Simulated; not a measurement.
**AlGaN2: the band gap up the ladder of functionals**

An exercise on one series of results from a longer session: the logs are not shown, and one member is left open.

Program: an electronic-structure code. PAW datasets, plane waves. Spin-unpolarised throughout; all numbers are computed.

**The cell**

The cell was relaxed beforehand with r2SCAN.

Space group P-4m2 (No. 115), tetragonal; a = 3.138 Å, c = 4.423 Å in the conventional setting, 10.89 Å³ an atom. Al has 4 N at 1.89 Å; Ga has 4 N at 1.95 Å; N has 2 Al at 1.89 Å and 2 Ga at 1.95 Å.

Coordinates:

```cif
data_structure
_symmetry_space_group_name_H-M 'P-4m2'
_symmetry_Int_Tables_number 115
_cell_length_a 3.1385
_cell_length_b 3.1385
_cell_length_c 4.4227
_cell_angle_alpha 90.000
_cell_angle_beta 90.000
_cell_angle_gamma 90.000
_cell_volume 43.56
loop_
_atom_site_label
_atom_site_type_symbol
_atom_site_symmetry_multiplicity
_atom_site_Wyckoff_symbol
_atom_site_fract_x
_atom_site_fract_y
_atom_site_fract_z
_atom_site_occupancy
Al1 Al 1 c 0.50000 0.50000 0.50000 1
Ga1 Ga 1 a 0.00000 0.00000 0.00000 1
N1 N 2 g 0.50000 0.00000 0.73909 1
```

Set-up of the first run:

File input.yaml:

```yaml
crystal:
  lattice:
    - [3.1384692812, 0.0, 0.0]
    - [0.0, 3.1384692812, 0.0]
    - [0.0, 0.0, 4.4227212002]
  atoms:
    - { symbol: Al, position: [0.5, 0.5, 0.5] }
    - { symbol: Ga, position: [0.0, 0.0, 0.0] }
    - { symbol: "N", position: [0.5, 0.0, 0.7390927671] }
    - { symbol: "N", position: [0.0, 0.5, 0.2609072329] }
kpoints:
  mp_grid: { grid: [8, 8, 6] }
  band_path:
    path:
      - [[0.0, 0.0, 0.0], [5.823493995894e-51, 0.5, -4.778313704078e-34], [0.5, 0.5, -7.565809036951e-19], [0.0, 0.0, 0.0], [-2.569058352714e-35, 1.022068898397e-51, 0.5], [-2.569058352714e-35, 0.5, 0.5], [0.5, 0.5, 0.5], [-2.569058352714e-35, 1.022068898397e-51, 0.5]]
      - [[5.823493995894e-51, 0.5, -4.778313704078e-34], [-2.569058352714e-35, 0.5, 0.5]]
      - [[0.5, 0.5, -7.565809036951e-19], [0.5, 0.5, 0.5]]
    npoints: 10
hamiltonian:
  xc: pbe
scf:
  occupations: { method: fermi_dirac, width: 0.02 }
  n_extra_bands: 5
output:
  forces: true
  stress: true
  eigenvalues: true
  write_density: true
  write_potential: true
  elf: true
  volumetric_format: npy
```

Launch:

```console
$ dft run input.yaml --threads 2 --pin off --max-ram 2211MiB --backend cpu --events-out ev --progress --plain --runs-dir out
```

Steps of the session up to this table: PBE bands along the symmetry lines; Single point with r2SCAN; Single point with HSE06; PBE+SOC; Single point with PBE0; Single point with LDA; One-shot GW from PBE; Single point with DDH-PBE0; HSE06+SOC; Single point with Hartree-Fock; r2SCANh at the same geometry.

One table of the session follows, with a row left open; its other results are not shown here.

| level | gap (eV) |
| --- | --- |
| PBE | 2.85 |
| r2SCAN | 3.37 |
| HSE06 | 4.16 |
| PBE+SOC | 2.85 |
| PBE0 | 4.87 |
| LDA | 2.87 |
| G0W0@PBE (130 empty bands) | 4.21 |
| G0W0@PBE (322 empty bands) | 4.25 |
| DDH-PBE0 | ? |
| HSE06+SOC | 4.17 |
| Hartree-Fock | 11.74 |
| r2SCANh | 4.10 |

**Question.** Estimate the row for DDH-PBE0.

The run gave: gap (eV): 4.41. In the column «gap (eV)» it lies between G0W0@PBE (322 empty bands) (4.25) and PBE0 (4.87).

Meshes: PBE 8×8×6, r2SCAN 8×8×6, HSE06 6×6×4, PBE+SOC 8×8×6, PBE0 6×6×4, LDA 8×8×6, DDH-PBE0 6×6×4, HSE06+SOC 4×4×4, Hartree-Fock 6×6×4, r2SCANh 6×6×4

The gap runs from 2.85 eV (PBE+SOC) to 11.74 eV (Hartree-Fock). Against G0W0@PBE, PBE is short by 1.40 eV, at 67 % of it, and r2SCAN 79 %. PBE0 lies 0.71 eV above HSE06, which differs from it by screening the long-range exchange. Hartree-Fock lies above G0W0@PBE by 7.5 eV. The levels disagree on whether the gap is direct. G0W0 values are finite-basis, finite-mesh values.

To keep in mind: Warnings in the runs' records: stress scf threshold loose, stress exchange threshold loose.

Time and hardware: 12 timed runs behind this (inputs of 4 atoms) took 2.4 s to 2.5 min of wall time each (median 43 s), on 2 threads of Arm Neoverse V2. Among them: LDA single point, 2.4 s; PBE band structure, 3.8 s; r2SCAN single point, 6.4 s; PBE0 single point, 42 s; HSE06 single point, 43 s; r2SCANh single point, 65 s. Each time covers all that its run computed. The hosts were shared, and the program was a development build.
